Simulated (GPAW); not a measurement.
# ZrPbO3 in GPAW: the effect of Hubbard term

Crystal: ZrPbO3.

```xyz
5
Lattice="4.2089 0.0000 0.0000 0.0000 4.2089 0.0000 0.0000 0.0000 4.2089" Properties=species:S:1:pos:R:3 pbc="T T T"
Pb    2.1045    2.1045    2.1045
Zr    0.0000    0.0000    0.0000
O     0.0000    2.1045    0.0000
O     0.0000    0.0000    2.1045
O     2.1045    0.0000    0.0000
```

The cell is a database's computed one.

Alike in all runs:

- Program: GPAW 26.7.0
- Task: dielectric tensor
- Functional: PBE
- Potentials or basis: GPAW PAW data sets (gpaw-data 1.2.1)
- Cutoff: 550 eV
- Basis: pw
- k mesh: 5 × 5 × 5
- Occupations: fermi-dirac, width 0.001 eV
- Spin: no spin polarisation
- Response ecut: 80 eV
- Maxiter: 150
- Response k mesh: 9 × 9 × 9
- Response bands: 62
- Kernels: ["RPA"]
- Coarser k mesh: 9 × 9 × 9

```csv
Hubbard term,gap on the mesh (eV),dielectric constant (mean)
Zr d U = 4.0 eV,?,?
Zr d U = 6.0 eV,2.72,6.03
Zr d U = 8.0 eV,2.70,5.94
```

Question: What does the run with Hubbard term Zr d U = 4.0 eV give?

Answer: gap on the mesh 2.74 eV; dielectric constant 6.15 mean.

Caveats: the long-wavelength limit can be off by several per cent where d states take part; response on these states lacks terms of the Hamiltonian; spin-orbit coupling is left out, which as a rule narrows the gap of such compounds by several tenths of an eV; an odd mesh through Γ misses points on the zone boundary, where band edges often lie.

Cost: 3 timed runs behind this (inputs of 5 atoms) took 5.3 to 6.5 min of wall time each, on one thread of Intel Xeon at 2.5 GHz (Skylake/Cascade Lake). The hosts were shared with other jobs.
